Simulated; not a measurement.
# LaBi (rocksalt): zero-pressure volume and bulk modulus with rPW86-PBE + rVV10, part 2 of 2

Aim: take the cell of LaBi (rocksalt) to zero pressure with rPW86-PBE + rVV10, then fit an equation of state.

DFT rPW86-PBE + rVV10, scalar-relativistic, plane waves, PAW. Earlier steps stand in the parts before.

### Step 6. Volume × 1.02 of the new zero

input.yaml

```yaml
crystal:
  lattice:
    - [0.0, 3.3699799678, 3.3699799678]
    - [3.3699799678, 0.0, 3.3699799678]
    - [3.3699799678, 3.3699799678, 0.0]
  atoms:
    - { symbol: La, position: [0.5, 0.5, 0.5] }
    - { symbol: Bi, position: [0.0, 0.0, 0.0] }
basis:
  ecutwfc: 420
  ecutrho_ratio: 4
kpoints:
  mp_grid: { grid: [8, 8, 8] }
hamiltonian:
  xc: { exchange: rpw86, correlation: pbe }
  dispersion: rvv10
scf:
  occupations: { method: gaussian, width: 0.05 }
output:
  forces: true
  stress: true
  eigenvalues: true
```

The run is started by

```sh
dft run input.yaml --threads 4 --pin off --max-ram 6144MiB --backend cpu --events-out ev --progress --plain --runs-dir out
```

The program printed:

```text
Warning: RAYON_NUM_THREADS=4 ignored (pool sized by the plan → 4); use --threads N
Engine: dft, aarch64-unknown-linux-gnu
Pseudopotentials: kind: paw
Pseudopotential: La, paw, valence charge 11, recommended cutoff 420 eV (normal), La.paw
Pseudopotential: Bi, paw, valence charge 15, recommended cutoff 420 eV (normal), Bi.paw
Functional definition: unnamed
  exchange = rpw86_x
  correlation = pbe_c + rvv10(6.3, 0.0093)
Crystal: 2 atoms, lattice volume = 76.544 Å³
Basis set: ecut = 420 eV, 1459 PW (Γ), exchange–correlation on 64×64×64 points (8 copies of the dense FFT grid, shifted against one another)
Bands: 17, of which v1, the nominal top of the filled ones, is band 13 counted from 1 (12 counted from 0)
Symmetry: 48 space group operations
Space group: Fm-3m (ITA 225), of the structure as read, at distance tolerance 4.2e-5 Å
k-points: 29 of 512
Non-local potential: La, projectors of the file, l = 0: 3, l = 1: 2, l = 2: 2, l = 3: 3
Non-local potential: Bi, projectors of the file, l = 0: 2, l = 1: 2, l = 2: 2, l = 3: 2
PAW form: soft (Blöchl's): semilocal exchange-correlation on the pseudo side does not see the compensation charge
rVV10 density: all electrons in the spheres
PAW frozen core: La, regenerated for the run's functional, and the local potential with it (the file was generated under x = pbe(κ = 0.804, μ = 0.2195149727645171), c = pbe(β = 0.06672455060314922))
PAW frozen core: Bi, regenerated for the run's functional, and the local potential with it (the file was generated under x = pbe(κ = 0.804, μ = 0.2195149727645171), c = pbe(β = 0.06672455060314922))
PAW one-centre angular grid: La, 590 points (default); XC on 96 Gauss nodes
PAW one-centre angular grid: Bi, 590 points (default); XC on 96 Gauss nodes
Initial density: superposition of atomic densities (neutral atoms: chi_scale 0, normalization atom), corrected by the library's trained network
Initial wavefunctions: pseudopotential atomic-orbital guess
Functional: x = rpw86, c = pbe(β = 0.06672455060314922) + rvv10(b = 6.3, C = 0.0093)
SCF iter   1: F=—  HF=-18777.510008 eV  |F-HF|=—  |Δ(HF+E_count)|=         —  Δρ=4.36e-3  dr2=1.42e-2  ethr=1.77e-3  ⟨swp⟩=4.1  Hψ=2064  notcnv=0
preconditioner: auto → none  [insulator: Δε(μ)=0.070 eV  Ē_g=5.178 eV  σ=0.050 eV  W_gap=0.67  n_scr=14 (ndim 8)  ℏωp=12.0 eV  f_vac=0.000  D(μ)=0.45/eV (n_scr^D=0)  ε∞_Penn≈6.4]
SCF iter   2: F=—  HF=-18777.509534 eV  |F-HF|=—  |Δ(HF+E_count)|=   4.74e-4  Δρ=1.11e-3  dr2=1.41e-3  ethr=5.44e-5  ⟨swp⟩=3.0  Hψ=1298  notcnv=0
SCF iter   3: F=—  HF=-18777.510064 eV  |F-HF|=—  |Δ(HF+E_count)|=   5.30e-4  Δρ=5.56e-4  dr2=1.91e-4  ethr=5.42e-6  ⟨swp⟩=2.2  Hψ=998  notcnv=0
SCF iter   4: F=—  HF=-18777.510359 eV  |F-HF|=—  |Δ(HF+E_count)|=   2.95e-4  Δρ=2.86e-4  dr2=2.97e-5  ethr=7.35e-7  ⟨swp⟩=2.0  Hψ=602  notcnv=0
SCF iter   5: F=—  HF=-18777.510481 eV  |F-HF|=—  |Δ(HF+E_count)|=   1.23e-4  Δρ=4.45e-5  dr2=6.70e-7  ethr=1.14e-7  ⟨swp⟩=2.0  Hψ=764  notcnv=0
SCF iter   6: F=-18777.510486 eV  HF=-18777.510485 eV  |F-HF|=5.95e-8  |Δ(HF+E_count)|=   4.10e-6  Δρ=6.17e-6  dr2=1.48e-8  ethr=3.85e-10  ⟨swp⟩=7.9  Hψ=2874  notcnv=0
SCF 1 converged in 6 iterations: F = -18777.510486 eV  dr2 = 1.48e-8
SCF converged after 6 iterations
Free energy (F): -18777.510486 eV
Harris-Foulkes:  -18777.510485 eV  (|F-HF|=5.95e-8)
Internal energy: -18777.510034 eV  (E = F + TS)
E sigma→0 (E₀):  -18777.510260 eV
Entropy (-TS):   -0.000452 eV (-0.226 meV/atom)
Fermi energy:    9.369741 eV
--- Per-component energies (eV) ---
  E_band       = -163.910307
  E_kinetic    = 493.392912
  E_local      = -2008.464577  (includes V_loc(G=0)·N_el)
  E_nonlocal   = 642.692662
  E_hartree    = 671.042287
  E_xc         = -278.232930
  E_vxc        = -290.141039  (∫ρ·V_xc dr)
  E_paw        = -16219.290954  (= ΣΔE_a)
  E_vpaw       = -343.472739  (= ΣTr[D̂ρ^β])
  E_aug_tail   = -0.001109  (compensation charges beyond the density's cutoff)
  E_ewald      = -2078.746598
  E_core_change = 0.098274  (= ΣΔE_core)
  E_smearing   = -0.000452  (= −TS)
  E_closure    = 0.000000  (closes the sum)
  Σ components = -18777.510486   (vs F -18777.510486, Δ=0.00e0)
--- Forces (eV/Å), atoms counted from 1 ---
  atom   1  La     0.00000000    -0.00000000    -0.00000000
  atom   2  Bi    -0.00000000     0.00000000     0.00000000
  max |Σ_I F_I| component: 1.17e-29 eV/Å
--- Stress (GPa, compression-positive) ---
       -0.928721       0.000000       0.000000
       -0.000000      -0.928721      -0.000000
       -0.000000      -0.000000      -0.928721
  P = ⅓ Tr σ = -0.9287 GPa (-9.287 kbar)
--- Band table (eV; the first three rows and the last of 29) ---
  k-point 0: bands = ["-23.4929", "-12.1148", "-12.1148", "-12.0709", "-12.0709", "-12.0709", "-7.1287", "-7.1287", "-7.1287", "-0.8418", "9.5960", "9.5960", "9.5960", "10.5823", "10.5823", "10.5823", "10.9769"]
  k-point 1: bands = ["-23.4914", "-12.1168", "-12.1168", "-12.0709", "-12.0703", "-12.0703", "-7.1661", "-7.1252", "-7.1252", "-0.7275", "8.7410", "9.1608", "9.1608", "10.5768", "10.7161", "10.7161", "11.0937"]
  k-point 2: bands = ["-23.4876", "-12.1216", "-12.1216", "-12.0708", "-12.0688", "-12.0688", "-7.2530", "-7.1167", "-7.1167", "-0.4411", "7.5224", "8.4978", "8.4978", "10.6256", "10.9385", "10.9385", "11.1942"]
  k-point 28: bands = ["-23.4801", "-12.1218", "-12.1080", "-12.0685", "-12.0685", "-12.0626", "-7.2389", "-7.2389", "-7.1905", "-0.2743", "7.7192", "8.0068", "8.0068", "10.8530", "10.8530", "11.1360", "11.1360"]
```

It took 1 s on 4 threads of Arm Neoverse V2, shared host; peak memory 0.42 GiB.

Read off: volume 38.272 Å³/atom, pressure -0.93 GPa, a metal on this mesh.

### Step 7. Volume × 0.96 of the new zero

Changes to input.yaml since step 6:

```diff
@@ -2,5 +2,5 @@
   lattice:
-    - [0.0, 3.3699799678, 3.3699799678]
-    - [3.3699799678, 0.0, 3.3699799678]
-    - [3.3699799678, 3.3699799678, 0.0]
+    - [0.0, 3.3025622045, 3.3025622045]
+    - [3.3025622045, 0.0, 3.3025622045]
+    - [3.3025622045, 3.3025622045, 0.0]
   atoms:
```

The run is started by

```sh
dft run input.yaml --threads 4 --pin off --max-ram 6144MiB --backend cpu --events-out ev --progress --plain --runs-dir out
```

The program printed:

```text
Warning: RAYON_NUM_THREADS=4 ignored (pool sized by the plan → 4); use --threads N
[... 7 set-up lines as earlier in the session ...]
Crystal: 2 atoms, lattice volume = 72.042 Å³
Basis set: ecut = 420 eV, 1411 PW (Γ), exchange–correlation on 64×64×64 points (8 copies of the dense FFT grid, shifted against one another)
Bands: 17, of which v1, the nominal top of the filled ones, is band 13 counted from 1 (12 counted from 0)
[... 2 set-up lines as earlier in the session ...]
k-points: 29 of 512
[... 3 set-up lines as earlier in the session ...]
rVV10 density: all electrons in the spheres
[... 7 set-up lines as earlier in the session ...]
SCF iter   1: F=—  HF=-18777.497114 eV  |F-HF|=—  |Δ(HF+E_count)|=         —  Δρ=4.69e-3  dr2=1.60e-2  ethr=1.77e-3  ⟨swp⟩=4.1  Hψ=2059  notcnv=0
preconditioner: auto → none  [insulator: Δε(μ)=0.320 eV  Ē_g=5.387 eV  σ=0.050 eV  W_gap=0.60  n_scr=14 (ndim 8)  ℏωp=12.4 eV  f_vac=0.000  D(μ)=0.69/eV (n_scr^D=0)  ε∞_Penn≈6.3]
SCF iter   2: F=—  HF=-18777.495318 eV  |F-HF|=—  |Δ(HF+E_count)|=   1.80e-3  Δρ=1.11e-3  dr2=1.30e-3  ethr=6.17e-5  ⟨swp⟩=3.0  Hψ=1303  notcnv=0  defer=1
SCF iter   3: F=—  HF=-18777.495761 eV  |F-HF|=—  |Δ(HF+E_count)|=   4.42e-4  Δρ=5.30e-4  dr2=1.41e-4  ethr=4.99e-6  ⟨swp⟩=2.0  Hψ=981  notcnv=0  defer=1
SCF iter   4: F=—  HF=-18777.496025 eV  |F-HF|=—  |Δ(HF+E_count)|=   2.64e-4  Δρ=2.69e-4  dr2=1.98e-5  ethr=5.41e-7  ⟨swp⟩=2.0  Hψ=849  notcnv=0  defer=1
SCF iter   5: F=—  HF=-18777.496124 eV  |F-HF|=—  |Δ(HF+E_count)|=   9.84e-5  Δρ=4.32e-5  dr2=6.48e-7  ethr=7.60e-8  ⟨swp⟩=2.0  Hψ=706  notcnv=0  defer=1
SCF iter   6: F=-18777.496127 eV  HF=-18777.496127 eV  |F-HF|=1.83e-8  |Δ(HF+E_count)|=   2.97e-6  Δρ=8.83e-6  dr2=3.42e-8  ethr=3.85e-10  ⟨swp⟩=7.4  Hψ=2839  notcnv=0
SCF 1 converged in 6 iterations: F = -18777.496127 eV  dr2 = 3.42e-8
SCF converged after 6 iterations
Free energy (F): -18777.496127 eV
Harris-Foulkes:  -18777.496127 eV  (|F-HF|=1.83e-8)
Internal energy: -18777.495230 eV  (E = F + TS)
E sigma→0 (E₀):  -18777.495678 eV
Entropy (-TS):   -0.000897 eV (-0.448 meV/atom)
Fermi energy:    10.111496 eV
--- Per-component energies (eV) ---
  E_band       = -143.761371
  E_kinetic    = 495.739965
  E_local      = -1945.121572  (includes V_loc(G=0)·N_el)
  E_nonlocal   = 642.465812
  E_hartree    = 648.892089
  E_xc         = -279.275550
  E_vxc        = -291.504357  (∫ρ·V_xc dr)
  E_paw        = -16219.111501  (= ΣΔE_a)
  E_vpaw       = -343.121567  (= ΣTr[D̂ρ^β])
  E_aug_tail   = -0.001083  (compensation charges beyond the density's cutoff)
  E_ewald      = -2121.181665
  E_core_change = 0.098274  (= ΣΔE_core)
  E_smearing   = -0.000897  (= −TS)
  E_closure    = -0.000000  (closes the sum)
  Σ components = -18777.496127   (vs F -18777.496127, Δ=0.00e0)
--- Forces (eV/Å), atoms counted from 1 ---
  atom   1  La     0.00000000    -0.00000000    -0.00000000
  atom   2  Bi    -0.00000000    -0.00000000    -0.00000000
  max |Σ_I F_I| component: 8.02e-30 eV/Å
--- Stress (GPa, compression-positive) ---
        2.106267       0.000000       0.000000
       -0.000000       2.106267      -0.000000
        0.000000      -0.000000       2.106267
  P = ⅓ Tr σ = 2.1063 GPa (21.063 kbar)
--- Band table (eV; the first three rows and the last of 29) ---
  k-point 0: bands = ["-22.5461", "-11.4059", "-11.4059", "-11.3547", "-11.3547", "-11.3547", "-6.1987", "-6.1987", "-6.1987", "-0.2292", "10.4022", "10.4022", "10.4022", "11.3676", "11.3676", "11.3676", "11.8943"]
  k-point 1: bands = ["-22.5439", "-11.4085", "-11.4085", "-11.3547", "-11.3539", "-11.3539", "-6.2490", "-6.1936", "-6.1936", "-0.0924", "9.5091", "9.9250", "9.9250", "11.3883", "11.5235", "11.5235", "12.0279"]
  k-point 2: bands = ["-22.5385", "-11.4148", "-11.4148", "-11.3546", "-11.3519", "-11.3519", "-6.3648", "-6.1815", "-6.1815", "0.2492", "8.2226", "9.2103", "9.2103", "11.4555", "11.8069", "11.8069", "12.1547"]
  k-point 28: bands = ["-22.5281", "-11.4153", "-11.3959", "-11.3516", "-11.3516", "-11.3438", "-6.3407", "-6.3407", "-6.2804", "0.4148", "8.4086", "8.7453", "8.7453", "11.7354", "11.7354", "12.0890", "12.0890"]
```

Wall time 1 s (4 threads of Arm Neoverse V2, shared host); peak memory 0.41 GiB.

Read off: volume 36.021 Å³/atom, pressure 2.11 GPa, a metal on this mesh.

### Step 8. Volume × 1.04 of the new zero

Changes to input.yaml since step 7:

```diff
@@ -2,5 +2,5 @@
   lattice:
-    - [0.0, 3.3025622045, 3.3025622045]
-    - [3.3025622045, 0.0, 3.3025622045]
-    - [3.3025622045, 3.3025622045, 0.0]
+    - [0.0, 3.3918635678, 3.3918635678]
+    - [3.3918635678, 0.0, 3.3918635678]
+    - [3.3918635678, 3.3918635678, 0.0]
   atoms:
```

The run is started by

```sh
dft run input.yaml --threads 4 --pin off --max-ram 6144MiB --backend cpu --events-out ev --progress --plain --runs-dir out
```

The program printed:

```text
Warning: RAYON_NUM_THREADS=4 ignored (pool sized by the plan → 4); use --threads N
[... 7 set-up lines as earlier in the session ...]
Crystal: 2 atoms, lattice volume = 78.045 Å³
Basis set: ecut = 420 eV, 1471 PW (Γ), exchange–correlation on 72×72×72 points (8 copies of the dense FFT grid, shifted against one another)
Bands: 17, of which v1, the nominal top of the filled ones, is band 13 counted from 1 (12 counted from 0)
[... 1 set-up line as earlier in the session ...]
Space group: Fm-3m (ITA 225), of the structure as read, at distance tolerance 4.3e-5 Å
k-points: 29 of 512
[... 3 set-up lines as earlier in the session ...]
rVV10 density: all electrons in the spheres
[... 7 set-up lines as earlier in the session ...]
SCF iter   1: F=—  HF=-18777.496838 eV  |F-HF|=—  |Δ(HF+E_count)|=         —  Δρ=4.27e-3  dr2=1.35e-2  ethr=1.77e-3  ⟨swp⟩=4.1  Hψ=2061  notcnv=0
preconditioner: auto → none  [insulator: Δε(μ)=0.097 eV  Ē_g=5.109 eV  σ=0.050 eV  W_gap=0.82  n_scr=14 (ndim 8)  ℏωp=11.9 eV  f_vac=0.000  D(μ)=0.29/eV (n_scr^D=0)  ε∞_Penn≈6.4]
SCF iter   2: F=—  HF=-18777.496783 eV  |F-HF|=—  |Δ(HF+E_count)|=   5.54e-5  Δρ=1.09e-3  dr2=1.34e-3  ethr=5.21e-5  ⟨swp⟩=3.0  Hψ=1288  notcnv=0
SCF iter   3: F=—  HF=-18777.497406 eV  |F-HF|=—  |Δ(HF+E_count)|=   6.23e-4  Δρ=5.62e-4  dr2=2.11e-4  ethr=5.17e-6  ⟨swp⟩=2.0  Hψ=982  notcnv=0
SCF iter   4: F=—  HF=-18777.497707 eV  |F-HF|=—  |Δ(HF+E_count)|=   3.02e-4  Δρ=2.94e-4  dr2=3.60e-5  ethr=8.10e-7  ⟨swp⟩=2.0  Hψ=579  notcnv=0
SCF iter   5: F=—  HF=-18777.497856 eV  |F-HF|=—  |Δ(HF+E_count)|=   1.49e-4  Δρ=5.29e-5  dr2=1.11e-6  ethr=1.38e-7  ⟨swp⟩=2.1  Hψ=728  notcnv=0
SCF iter   6: F=-18777.497862 eV  HF=-18777.497862 eV  |F-HF|=9.80e-8  |Δ(HF+E_count)|=   5.61e-6  Δρ=6.54e-6  dr2=1.53e-8  ethr=3.85e-10  ⟨swp⟩=5.2  Hψ=2899  notcnv=0
SCF 1 converged in 6 iterations: F = -18777.497862 eV  dr2 = 1.53e-8
SCF converged after 6 iterations
Free energy (F): -18777.497862 eV
Harris-Foulkes:  -18777.497862 eV  (|F-HF|=9.80e-8)
Internal energy: -18777.497593 eV  (E = F + TS)
E sigma→0 (E₀):  -18777.497727 eV
Entropy (-TS):   -0.000269 eV (-0.135 meV/atom)
Fermi energy:    9.142479 eV
--- Per-component energies (eV) ---
  E_band       = -170.184178
  E_kinetic    = 492.682214
  E_local      = -2028.575477  (includes V_loc(G=0)·N_el)
  E_nonlocal   = 642.770312
  E_hartree    = 678.119939
  E_xc         = -277.913995
  E_vxc        = -289.723892  (∫ρ·V_xc dr)
  E_paw        = -16219.342791  (= ΣΔE_a)
  E_vpaw       = -343.575524  (= ΣTr[D̂ρ^β])
  E_aug_tail   = -0.001112  (compensation charges beyond the density's cutoff)
  E_ewald      = -2065.334957
  E_core_change = 0.098274  (= ΣΔE_core)
  E_smearing   = -0.000269  (= −TS)
  E_closure    = -0.000000  (closes the sum)
  Σ components = -18777.497862   (vs F -18777.497862, Δ=0.00e0)
--- Forces (eV/Å), atoms counted from 1 ---
  atom   1  La     0.00000000    -0.00000000     0.00000000
  atom   2  Bi    -0.00000000     0.00000000    -0.00000000
  max |Σ_I F_I| component: 1.21e-29 eV/Å
--- Stress (GPa, compression-positive) ---
       -1.751490       0.000000      -0.000000
       -0.000000      -1.751490       0.000000
       -0.000000       0.000000      -1.751490
  P = ⅓ Tr σ = -1.7515 GPa (-17.515 kbar)
--- Band table (eV; the first three rows and the last of 29) ---
  k-point 0: bands = ["-23.7874", "-12.3374", "-12.3374", "-12.2956", "-12.2956", "-12.2956", "-7.4179", "-7.4179", "-7.4179", "-1.0320", "9.3467", "9.3467", "9.3467", "10.3389", "10.3389", "10.3389", "10.6908"]
  k-point 1: bands = ["-23.7860", "-12.3392", "-12.3392", "-12.2956", "-12.2951", "-12.2951", "-7.4519", "-7.4148", "-7.4148", "-0.9241", "8.5033", "8.9245", "8.9245", "10.3242", "10.4649", "10.4649", "10.8034"]
  k-point 2: bands = ["-23.7827", "-12.3435", "-12.3435", "-12.2955", "-12.2937", "-12.2937", "-7.5311", "-7.4072", "-7.4072", "-0.6536", "7.3064", "8.2776", "8.2776", "10.3667", "10.6662", "10.6662", "10.8963"]
  k-point 28: bands = ["-23.7759", "-12.3438", "-12.3314", "-12.2934", "-12.2934", "-12.2880", "-7.5194", "-7.5194", "-7.4744", "-0.4878", "7.5065", "7.7805", "7.7805", "10.5778", "10.5778", "10.8401", "10.8401"]
```

Run time: 1.1 s. Hardware: 4 threads of Arm Neoverse V2, shared host; peak memory 0.43 GiB.

Read off: volume 39.023 Å³/atom, pressure -1.75 GPa, no gap.

### Step 9. Energy and pressure against volume

Energies have the smearing extrapolated to zero and count from the lowest point.

| volume (Å³/atom) | energy (meV/atom) | pressure (GPa) |
| --- | --- | --- |
| 36.021 | 9.49 | 2.11 |
| 36.771 | 2.28 | 0.99 |
| 37.522 | 0.00 | -0.02 |
| 38.272 | 2.20 | -0.93 |
| 39.023 | 8.46 | -1.75 |

volume (Å³/atom), energy (meV/atom) and a bar:
```
    36.02        9.5 ##############################
    36.77        2.3 #######
    37.52        0.0 
    38.27        2.2 #######
    39.02        8.5 ###########################
```

### Step 10. Summary of results

The summary covers parts 1 to 2.

| quantity | value |
| --- | --- |
| V0 | 37.517 Å³/atom |
| B0 | 48 GPa |
| gap on the mesh | none (metal) |
| time in all | 7.2 s |

In words: rPW86-PBE + rVV10 puts the minimum at 37.52 Å³/atom, +6.1 % from the cell given, which stood at 2.2 GPa under PBE, with a bulk modulus of 48 GPa. A measured lattice constant a of LaBi is 6.5799 Å (quoted in “Asymmetric mass acquisition in LaBi - a new topological semimetal candidate”, 2016, arxiv:1604.08945); the calculated 6.696 Å misses it by +1.8 %. The calculation is for 0 K without zero-point motion. A measured bulk modulus of LaBi is 52 GPa (powder; “Tuning the electronic and the crystalline structure of LaBi by pressure”, 2016, arxiv:1607.03560); the calculated 48 GPa misses it by -8.1 %. The PAW datasets were made for PBE. Spin–orbit coupling is left out, though the cell holds Bi; in elements this heavy it can shift levels and gaps by tenths of an eV.
